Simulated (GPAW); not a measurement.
# TiGa (P4/mmm) in GPAW: reference runs

How does TiGa come out in PBE? The cell is run as given and disturbed.

Everything below comes from runs of GPAW 26.7.0. Logs are shortened: lines on timing, memory, paths and dates and some standing lists are left out, and cuts for length are marked. The log counts tension as positive stress, the text compression.

## 1. The crystal as given

It takes space group P4/mmm (No. 123, tetragonal). Conventional cell: a = 2.796 Å, b = 2.796 Å, c = 3.953 Å, α = 90.00°, β = 90.00°, γ = 90.00°. Ga (site symmetry 4/mmm) is surrounded by 8 Ti at 2.80 Å and 4 Ga at 2.80 Å. Ti (site symmetry 4/mmm) has 8 Ga at 2.80 Å and 4 Ti at 2.80 Å as nearest neighbours.

The cell comes from a database or a generator and needn't be the stable form of this composition.

## 2. Single point, PBE

run.py reads:

```python
from ase import Atoms
from ase.dft.bandgap import bandgap
from ase.io import write
from ase.units import Bohr, GPa
from gpaw import GPAW, PW
from gpaw.elf import elf_from_dft_calculation

atoms = Atoms(['Ga', 'Ti'],
              cell=[[2.7959607906, 0.0, 0.0],
                    [0.0, 2.7959607906, 0.0],
                    [0.0, 0.0, 3.95288802]],
              scaled_positions=[[0.0, 0.0, 0.0],
                                [0.5, 0.5, 0.5]],
              pbc=True)

calc = GPAW(mode=PW(600),
            xc='PBE',
            kpts={'size': (9, 9, 7), 'gamma': True},
            occupations={'name': 'fermi-dirac', 'width': 0.05},
            nbands=17,
            convergence={'density': 1e-05, 'energy': 1e-05},
            maxiter=150,
            txt='gpaw.txt')
atoms.calc = calc
energy = atoms.get_potential_energy()
forces = atoms.get_forces()
stress = atoms.get_stress()
calc.write('gs.gpw')
write('result.traj', atoms)
print(f'Energy: {energy:.6f} eV')
print('Forces (eV/A):')
print(forces.round(4))
print('Stress (GPa):', (stress / GPa).round(3))
print('Fermi level:', round(calc.get_fermi_level(), 4), 'eV')
print(f'Gap: {bandgap(calc)[0]:.4f} eV, direct: {bandgap(calc, direct=True)[0]:.4f} eV')

# fields on the real-space grid
write('density.cube', atoms, data=calc.get_pseudo_density() * Bohr**3)
write('potential.cube', atoms, data=calc.get_electrostatic_potential())
write('elf.cube', atoms, data=elf_from_dft_calculation(calc).data)
```

Potentials or basis: GPAW PAW data sets (gpaw-data 1.2.1), pw.

Started as:

```
OMP_NUM_THREADS=1 python run.py
```

gpaw.txt:

```text
__  _  _
 | _ |_)|_||  |
 |__||  | ||/\| - 26.7.0

Input parameters:
  mode=PW(ecut=600.0),
  convergence={'density': 1e-05, 'energy': 1e-05},
  kpts=MonkhorstPack(size=(9, 9, 7), gamma=True),
  maxiter=150,
  nbands=17,
  occupations=Occupations(name='fermi-dirac', width=0.05),
  xc=XC(name='PBE')

Diagonalizing LCAO Hamiltonian
Converting LCAO to pw mode
   .------.
  /|      |
 * |      |
 | |      |
 | | Ti   |
 | .------.
 |/      /
 Ga-----*

Atoms  # Å, Bohr magnetons
|   | symbol |        x |        y |        z |    initial magnetic moments |
|---|--------|----------|----------|----------|-----------------------------|
| 0 |     Ga | 0.000000 | 0.000000 | 0.000000 | ( 0.0000,  0.0000,  0.0000) |
| 1 |     Ti | 1.397980 | 1.397980 | 1.976444 | ( 0.0000,  0.0000,  0.0000) |

Unit cell  # Å
| periodic |        x |        y |        z |  lengths |    angles |
|----------|----------|----------|----------|----------|-----------|
|      yes | 2.795961 | 0.000000 | 0.000000 | 2.795961 | 90.000000 |
|      yes | 0.000000 | 2.795961 | 0.000000 | 2.795961 | 90.000000 |
|      yes | 0.000000 | 0.000000 | 3.952888 | 3.952888 | 90.000000 |

Number of symmetries: 16
Symmetry operations  # r_c * U_cc + t_c -> r_c
|    | kind |            matrix            |
|----|------|------------------------------|
|  0 |  E   |  1, 0, 0,  0, 1, 0,  0, 0, 1 |
|  1 |  σ   |  1, 0, 0,  0, 1, 0,  0, 0,-1 |
|  2 |  σ   |  1, 0, 0,  0,-1, 0,  0, 0, 1 |
|  3 |  C2  |  1, 0, 0,  0,-1, 0,  0, 0,-1 |
|  4 |  σ   |  0, 1, 0,  1, 0, 0,  0, 0, 1 |
|  5 |  C2  |  0, 1, 0,  1, 0, 0,  0, 0,-1 |
|  6 |  C4  |  0, 1, 0, -1, 0, 0,  0, 0, 1 |
|  7 |  S4  |  0, 1, 0, -1, 0, 0,  0, 0,-1 |
|  8 |  C4  |  0,-1, 0,  1, 0, 0,  0, 0, 1 |
|  9 |  S4  |  0,-1, 0,  1, 0, 0,  0, 0,-1 |
| 10 |  σ   |  0,-1, 0, -1, 0, 0,  0, 0, 1 |
| 11 |  C2  |  0,-1, 0, -1, 0, 0,  0, 0,-1 |
| 12 |  σ   | -1, 0, 0,  0, 1, 0,  0, 0, 1 |
| 13 |  C2  | -1, 0, 0,  0, 1, 0,  0, 0,-1 |
| 14 |  C2  | -1, 0, 0,  0,-1, 0,  0, 0, 1 |
| 15 |  i   | -1, 0, 0,  0,-1, 0,  0, 0,-1 |

BZ-sampling:
  Number of BZ points: 567
  Number of IBZ points: 60

  Monkhorst-Pack size: [9, 9, 7]
  Monkhorst-Pack shift: [0, 0, 0]

K-points  # in reciprocal-cell coordinates
|     |                                coordinates |     weight |
|-----|--------------------------------------------|------------|
|   0 | (  0.00000000,   0.00000000,   0.00000000) | 0.00176367 |
|   1 | (  0.00000000,   0.00000000,   0.14285714) | 0.00352734 |
|   2 | (  0.00000000,   0.00000000,   0.28571429) | 0.00352734 |
|   3 | (  0.00000000,   0.00000000,   0.42857143) | 0.00352734 |
|   4 | (  0.11111111,   0.00000000,   0.00000000) | 0.00705467 |
|   5 | (  0.11111111,   0.00000000,   0.14285714) | 0.01410935 |
|   6 | (  0.11111111,   0.00000000,   0.28571429) | 0.01410935 |
|   7 | (  0.11111111,   0.00000000,   0.42857143) | 0.01410935 |
|   8 | (  0.11111111,   0.11111111,   0.00000000) | 0.00705467 |
|   9 | (  0.11111111,   0.11111111,   0.14285714) | 0.01410935 |
| ... |                                            |            |
|  59 | (  0.44444444,   0.44444444,   0.42857143) | 0.01410935 |

Plane wave coefficients: 1055
Cutoff: 600.0 eV

Spin-components: 1 (collinear spins)
Bands:           17
Projectors:      11
Spin-degeneracy: 2
Datatype:        complex128

Density:
  Valence electrons: 15.0
  Components: 1
  Grid points: [16 16 24]
  Charge: 0.0  # |e|

Potential:
  Grid points: [16 16 24]

species:
  Ga:
    name:    Gallium
    Z:       31.0
    valence: 3
    core:    28
    charge:  0.0  # [|e|]
    compensation charges:
      type: gauss
      rc: 0.37  # [Å]
      lmax: 2
    cutoffs:
      filter: 2.06  # [Å]
      core: 4.17  # [Å]
    projectors
    | kind |    occ | energy [eV] | rcut [Å] |
    |------|--------|-------------|----------|
    |   4s |  2.000 |      -8.945 |    1.164 |
    |   4p |  1.000 |      -2.580 |    1.164 |
    |    s |        |      18.266 |    1.164 |
    |    p |        |      24.631 |    1.164 |
    |    d |        |       0.000 |    1.164 |

    Using partial waves for Ga as LCAO basis

  Ti:
    name:    Titanium
    Z:       22.0
    valence: 12
    core:    10
    charge:  0.0  # [|e|]
    compensation charges:
      type: gauss
      rc: 0.38  # [Å]
      lmax: 2
    cutoffs:
      filter: 2.23  # [Å]
      core: 1.02  # [Å]
    projectors
    | kind |    occ | energy [eV] | rcut [Å] |
    |------|--------|-------------|----------|
    |   3s |  2.000 |     -62.623 |    1.270 |
    |   4s |  2.000 |      -4.466 |    1.270 |
    |   3p |  6.000 |     -38.862 |    1.058 |
    |   4p |  0.000 |      -1.466 |    1.058 |
    |   3d |  2.000 |      -4.258 |    1.058 |
    |    d |        |      22.953 |    1.058 |

    Using partial waves for Ti as LCAO basis

Reference energy: -76108.685811  # eV

eigensolver:
  PPCG
  Converge bands: occupied
  niter=2

density mixing:
  MSR1-Mixer
  Pratt-step length: 0.05
  Maximum mixing coefficient: 0.75
  Old densities: 10
  SVD Regularization: 0.005
  Good broyden scale: 1.0
  Trust region scale: 1.0
  Backstep threshold: 4.0
  History deletion threshold: 6.0
  Fourier metric: weight=20.0, sigma=0.015

occupation numbers:
  Fermi-Dirac:
    width: 0.0500  # eV

poisson solver:
  ecut: 4800.0  # eV

xc functional:
  name: PBE with 2 nearest neighbor stencil

convergence criteria:
- Maximum integral of absolute [dens]ity change: 1e-05 electrons / valence electron
- Maximum [total energy] change in last 3 cyles: 1e-05 eV / valence electron
- Maximum integral of absolute [eigenst]ate change: 4e-08 eV^2 / valence electron
maximum number of iterations: 150

SCF iterations
|iter     | |      energy | eigst |  dens |
|---------|-|-------------|-------|-------|
|iter:   1| |  -10.677357 | -0.04 |       |
|iter:   2| |  -10.645522 | -2.33 | -1.19 |
|iter:   3| |  -10.488152 | -1.66 | -1.22 |
|iter:   4| |  -10.491448 | -3.38 | -1.87 |
|iter:   5| |  -10.492952 | -3.64 | -2.19 |
|iter:   6| |  -10.492143 | -3.99 | -2.46 |
|iter:   7| |  -10.492145 | -6.11 | -3.50 |
|iter:   8| |  -10.492146c| -6.96 | -3.90 |
|iter:   9| |  -10.492146c| -7.55c| -4.85 |
|iter:  10| |  -10.492146c| -8.31c| -5.79c|

Converged in 10 steps
Energy contributions relative to reference atoms: (reference = -76108.685811)

Energy contributions:
  Kinetic:          23.158654
  Coulomb:         -19.046655
  Zero:             -0.012423
  External:          0.000000
  Xc:              -14.585963
  Entropy:          -0.011516
  Spinorbit:         0.000000
  ----------------------------
  Free energy:     -10.497904
  Extrapolated:    -10.492146

dipole moment: (-7.145331, -7.145331, -10.101963)  # |e|*Ang

Fermi level: 8.935
Eigenvalues  # (at kpt = [0.000, 0.000, 0.000])
| band index |      eig [eV] | occ [0-2] |
|------------|---------------|-----------|
|          0 |       -47.727 |     2.000 |
|          1 |       -24.172 |     2.000 |
|          2 |       -23.671 |     2.000 |
|          3 |       -23.671 |     2.000 |
|          4 |        -1.350 |     2.000 |
|          5 |         7.221 |     2.000 |
[... 9 lines left out ...]
|         15 |        23.350 |     0.000 |
|         16 |        28.737 |     0.000 |

No gap
No difference between direct/indirect transitions

Forces  # eV/Ang
|       x |       y |       z |
|---------|---------|---------|
| 0.00000 | 0.00000 | 0.00000 |  # Ga   0
| 0.00000 | 0.00000 | 0.00000 |  # Ti   1

Stress tensor  # eV/Ang^3
|         x |         y |         z |
|-----------|-----------|-----------|
| -0.017296 |  0.000000 |  0.000000 |
|  0.000000 | -0.017296 |  0.000000 |
|  0.000000 |  0.000000 | -0.015891 |

# Writing to gs.gpw (mode='')
```

Wall time 13 s (1 thread of Arm Neoverse V2, shared host); peak memory 0.16 GiB.

Results:

```yaml
Free_energy: -10.4979 eV
Pressure: 2.7 GPa
Band_gap_on_the_k_mesh: none (metal or under the smearing width)
```

Levels at points of the mesh, in eV from the Fermi level:
```tsv
k point	band 4	band 5	band 6	band 7	band 8	band 9	band 10	band 11	band 12	band 13
(0.00, 0.00, 0.00)	-32.61	-10.29	-1.71	-0.90	-0.44	2.25	2.25	3.32	6.75	8.09
```

## 3. Single point, PBE (atoms moved at random, drawn with an rms of 0.05 Å)

run.py reads:

```python
from ase.dft.bandgap import bandgap
from ase.io import read, write
from ase.units import GPa
from gpaw import GPAW, PW

atoms = read('POSCAR')

calc = GPAW(mode=PW(600),
            xc='PBE',
            kpts={'size': (9, 9, 7), 'gamma': True},
            occupations={'name': 'fermi-dirac', 'width': 0.05},
            nbands=17,
            convergence={'density': 1e-05, 'energy': 1e-05},
            maxiter=150,
            txt='gpaw.txt')
atoms.calc = calc
energy = atoms.get_potential_energy()
forces = atoms.get_forces()
stress = atoms.get_stress()
calc.write('gs.gpw')
write('result.traj', atoms)
print(f'Energy: {energy:.6f} eV')
print('Forces (eV/A):')
print(forces.round(4))
print('Stress (GPa):', (stress / GPa).round(3))
print('Fermi level:', round(calc.get_fermi_level(), 4), 'eV')
print(f'Gap: {bandgap(calc)[0]:.4f} eV, direct: {bandgap(calc, direct=True)[0]:.4f} eV')
```

POSCAR reads:

```
TiGa
1.0
    2.7959607906      0.0000000000      0.0000000000
    0.0000000000      2.7959607906      0.0000000000
    0.0000000000      0.0000000000      3.9528880200
Ga Ti
1 1
Direct
   -0.0057560000      0.0064780000     -0.0018080000
    0.5003170000      0.5162520000      0.5043990000
```

Potentials or basis: GPAW PAW data sets (gpaw-data 1.2.1), pw.

Started as:

```
OMP_NUM_THREADS=1 python run.py
```

gpaw.txt:

```text
__  _  _
 | _ |_)|_||  |
 |__||  | ||/\| - 26.7.0

Input parameters:
  mode=PW(ecut=600.0),
  convergence={'density': 1e-05, 'energy': 1e-05},
  kpts=MonkhorstPack(size=(9, 9, 7), gamma=True),
  maxiter=150,
  nbands=17,
  occupations=Occupations(name='fermi-dirac', width=0.05),
  xc=XC(name='PBE')

Diagonalizing LCAO Hamiltonian
Converting LCAO to pw mode
   .------.
  /|      |
 * |    Ga|
 | |  Ti  |
 | |      |
 | .------.
 |/      /
 *------*

Atoms  # Å, Bohr magnetons
|   | symbol |         x |        y |         z |    initial magnetic moments |
|---|--------|-----------|----------|-----------|-----------------------------|
| 0 |     Ga | -0.016094 | 0.018112 | -0.007147 | ( 0.0000,  0.0000,  0.0000) |
| 1 |     Ti |  1.398867 | 1.443420 |  1.993833 | ( 0.0000,  0.0000,  0.0000) |

Unit cell  # Å
| periodic |        x |        y |        z |  lengths |    angles |
|----------|----------|----------|----------|----------|-----------|
|      yes | 2.795961 | 0.000000 | 0.000000 | 2.795961 | 90.000000 |
|      yes | 0.000000 | 2.795961 | 0.000000 | 2.795961 | 90.000000 |
|      yes | 0.000000 | 0.000000 | 3.952888 | 3.952888 | 90.000000 |

Number of symmetries: 1
Symmetry operations  # r_c * U_cc + t_c -> r_c
|   | kind |            matrix            |
|---|------|------------------------------|
| 0 |  E   |  1, 0, 0,  0, 1, 0,  0, 0, 1 |

BZ-sampling:
  Number of BZ points: 567
  Number of IBZ points: 284

  Monkhorst-Pack size: [9, 9, 7]
  Monkhorst-Pack shift: [0, 0, 0]

K-points  # in reciprocal-cell coordinates
|     |                                coordinates |     weight |
|-----|--------------------------------------------|------------|
|   0 | (  0.00000000,   0.00000000,   0.00000000) | 0.00176367 |
|   1 | (  0.00000000,   0.00000000,   0.14285714) | 0.00352734 |
|   2 | (  0.00000000,   0.00000000,   0.28571429) | 0.00352734 |
|   3 | (  0.00000000,   0.00000000,   0.42857143) | 0.00352734 |
|   4 | (  0.00000000,   0.11111111,  -0.42857143) | 0.00352734 |
|   5 | (  0.00000000,   0.11111111,  -0.28571429) | 0.00352734 |
|   6 | (  0.00000000,   0.11111111,  -0.14285714) | 0.00352734 |
|   7 | (  0.00000000,   0.11111111,   0.00000000) | 0.00352734 |
|   8 | (  0.00000000,   0.11111111,   0.14285714) | 0.00352734 |
|   9 | (  0.00000000,   0.11111111,   0.28571429) | 0.00352734 |
| ... |                                            |            |
| 283 | (  0.44444444,   0.44444444,   0.42857143) | 0.00352734 |

Plane wave coefficients: 1055
Cutoff: 600.0 eV

Spin-components: 1 (collinear spins)
Bands:           17
Projectors:      11
Spin-degeneracy: 2
Datatype:        complex128

Density:
  Valence electrons: 15.0
  Components: 1
  Grid points: [16 16 24]
  Charge: 0.0  # |e|

Potential:
  Grid points: [16 16 24]

species:
  Ga:
    name:    Gallium
    Z:       31.0
    valence: 3
    core:    28
    charge:  0.0  # [|e|]
    compensation charges:
      type: gauss
      rc: 0.37  # [Å]
      lmax: 2
    cutoffs:
      filter: 2.06  # [Å]
      core: 4.17  # [Å]
    projectors
    | kind |    occ | energy [eV] | rcut [Å] |
    |------|--------|-------------|----------|
    |   4s |  2.000 |      -8.945 |    1.164 |
    |   4p |  1.000 |      -2.580 |    1.164 |
    |    s |        |      18.266 |    1.164 |
    |    p |        |      24.631 |    1.164 |
    |    d |        |       0.000 |    1.164 |

    Using partial waves for Ga as LCAO basis

  Ti:
    name:    Titanium
    Z:       22.0
    valence: 12
    core:    10
    charge:  0.0  # [|e|]
    compensation charges:
      type: gauss
      rc: 0.38  # [Å]
      lmax: 2
    cutoffs:
      filter: 2.23  # [Å]
      core: 1.02  # [Å]
    projectors
    | kind |    occ | energy [eV] | rcut [Å] |
    |------|--------|-------------|----------|
    |   3s |  2.000 |     -62.623 |    1.270 |
    |   4s |  2.000 |      -4.466 |    1.270 |
    |   3p |  6.000 |     -38.862 |    1.058 |
    |   4p |  0.000 |      -1.466 |    1.058 |
    |   3d |  2.000 |      -4.258 |    1.058 |
    |    d |        |      22.953 |    1.058 |

    Using partial waves for Ti as LCAO basis

Reference energy: -76108.685811  # eV

eigensolver:
  PPCG
  Converge bands: occupied
  niter=2

density mixing:
  MSR1-Mixer
  Pratt-step length: 0.05
  Maximum mixing coefficient: 0.75
  Old densities: 10
  SVD Regularization: 0.005
  Good broyden scale: 1.0
  Trust region scale: 1.0
  Backstep threshold: 4.0
  History deletion threshold: 6.0
  Fourier metric: weight=20.0, sigma=0.015

occupation numbers:
  Fermi-Dirac:
    width: 0.0500  # eV

poisson solver:
  ecut: 4800.0  # eV

xc functional:
  name: PBE with 2 nearest neighbor stencil

convergence criteria:
- Maximum integral of absolute [dens]ity change: 1e-05 electrons / valence electron
- Maximum [total energy] change in last 3 cyles: 1e-05 eV / valence electron
- Maximum integral of absolute [eigenst]ate change: 4e-08 eV^2 / valence electron
maximum number of iterations: 150

SCF iterations
|iter     | |      energy | eigst |  dens |
|---------|-|-------------|-------|-------|
|iter:   1| |  -10.674993 | -0.04 |       |
|iter:   2| |  -10.641256 | -2.77 | -1.19 |
|iter:   3| |  -10.483709 | -1.74 | -1.22 |
|iter:   4| |  -10.487522 | -3.20 | -1.85 |
|iter:   5| |  -10.488816 | -3.48 | -2.23 |
|iter:   6| |  -10.487827 | -4.04 | -2.36 |
|iter:   7| |  -10.487825 | -6.23 | -3.50 |
|iter:   8| |  -10.487826c| -6.96 | -3.88 |
|iter:   9| |  -10.487826c| -7.55c| -4.77 |
|iter:  10| |  -10.487826c| -8.25c| -5.59c|

Converged in 10 steps
Energy contributions relative to reference atoms: (reference = -76108.685811)

Energy contributions:
  Kinetic:          23.223085
  Coulomb:         -19.098742
  Zero:             -0.012518
  External:          0.000000
  Xc:              -14.593906
  Entropy:          -0.011487
  Spinorbit:         0.000000
  ----------------------------
  Free energy:     -10.493569
  Extrapolated:    -10.487826

dipole moment: (6.999451, -6.867349, 10.016417)  # |e|*Ang

Fermi level: 8.936
Eigenvalues  # (at kpt = [0.000, 0.000, 0.000])
| band index |      eig [eV] | occ [0-2] |
|------------|---------------|-----------|
|          0 |       -47.727 |     2.000 |
|          1 |       -24.171 |     2.000 |
|          2 |       -23.671 |     2.000 |
|          3 |       -23.671 |     2.000 |
|          4 |        -1.350 |     2.000 |
|          5 |         7.217 |     2.000 |
[... 9 lines left out ...]
|         15 |        23.343 |     0.000 |
|         16 |        25.682 |     0.000 |

No gap
No difference between direct/indirect transitions

Forces  # eV/Ang
|        x |        y |        z |
|----------|----------|----------|
|  0.06992 |  0.11243 |  0.17968 |  # Ga   0
| -0.06993 | -0.11249 | -0.17974 |  # Ti   1

Stress tensor  # eV/Ang^3
|         x |         y |         z |
|-----------|-----------|-----------|
| -0.017664 | -0.000085 | -0.000217 |
| -0.000085 | -0.017588 | -0.000349 |
| -0.000217 | -0.000349 | -0.016512 |

# Writing to gs.gpw (mode='')
```

stdout:

```text
Energy: -10.487826 eV
Forces (eV/A):
[[ 0.0699  0.1124  0.1797]
 [-0.0699 -0.1125 -0.1797]]
Stress (GPa): [-2.83  -2.818 -2.646 -0.056 -0.035 -0.014]
Fermi level: 8.9358 eV
Gap: 0.0000 eV, direct: 0.0000 eV
```

Run time: 54 s. Hardware: 1 thread of Arm Neoverse V2, shared host; peak memory 0.28 GiB.

Results:

```yaml
Free_energy: -10.4936 eV
Pressure: 2.8 GPa
Largest_force: 0.223 eV/Å
Band_gap_on_the_k_mesh: none (metal or under the smearing width)
```

Forces on the atoms (eV/Å):
```
Ga   0.070  0.112  0.180
Ti  -0.070 -0.112 -0.180
```
